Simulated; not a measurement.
## VSe2: the effect of fixed moment

The system is VSe2.

```
Se V
1.0
     3.35500    0.00000    0.00000
    -1.67750    2.90552    0.00000
     0.00000    0.00000    6.13400
Se V
2 1
Direct
  0.66667 0.33333 0.75000
  0.33333 0.66667 0.25000
  0.00000 0.00000 0.00000
```

Alike in all runs:

* Program: an electronic-structure code
* Task: single point
* Functional: PBEsol
* Potentials or basis: built-in PAW
* Cutoff: 420 eV (not typed: the program's choice for these potentials)
* k mesh: 8 × 8 × 4
* Occupations: fermi-dirac, width 0.05 eV

```csv
fixed moment,spin,starting moments,energy over the lowest run (meV/atom),pressure (GPa),largest force (eV/Å)
0,"collinear spin, program default start",-,3.7,-2.3,0.14
0.5,"collinear spin, ferromagnetic start","[0.0, 0.0, 0.5] μB",0.0,-1.8,0.14
1,"collinear spin, ferromagnetic start","[0.0, 0.0, 1.0] μB",12.5,-0.7,0.12
1.5,"collinear spin, ferromagnetic start","[0.0, 0.0, 1.5] μB",76.2,0.7,0.27
2,"collinear spin, ferromagnetic start","[0.0, 0.0, 2.0] μB",?,?,?
2.5,"collinear spin, ferromagnetic start","[0.0, 0.0, 2.5] μB",335.2,3.5,0.57
3,"collinear spin, ferromagnetic start","[0.0, 0.0, 3.0] μB",516.7,5.4,0.65
4,"collinear spin, ferromagnetic start","[0.0, 0.0, 4.0] μB",944.0,10.0,1.32
```

Question: What does the run with fixed moment 2 give?

Answer: Energy over the lowest run 190.7 meV/atom; pressure 2.0 GPa; largest force 0.46 eV/Å.

Worked out: A parabola through the other rows of the energy over the lowest run, of slope 239 meV/atom per unit of fixed moment there, gives 191.2 meV/atom, against the run's 190.7. A parabola through the other rows of the pressure, of slope 3.08 GPa per unit of fixed moment there, gives 1.9 GPa, against the run's 2.0. A parabola through the other rows of the largest force, of slope 0.288 eV/Å per unit of fixed moment there, gives 0.35 eV/Å, against the run's 0.46.

Caveats: this functional lacks dispersion, which binds the layers, so the pressure and a relaxed spacing across them are unreliable; the total moment is fixed, so each spin has its own Fermi level; the PAW data sets come from PBE, with cores solved anew for the run's functional, which leaves a small shift of forces and pressure; the thresholds are loose for stress; forces of over 1 eV/Å show positions far from the minimum, so gaps and moduli don't describe the material at rest (some runs).

Runs at the PBE level aren't shown here.

Run times: 8 timed runs behind this (PBEsol single point; inputs of 3 atoms) took 3.8 to 5.7 s of wall time each (median 5 s), on 2 threads of Arm Neoverse V1. Launch command: `dft run input.yaml --threads 2 --pin off --max-ram 5632MiB --backend cpu --events-out ev --progress --plain --runs-dir out`. The hosts were shared with other jobs. The program was a development build.
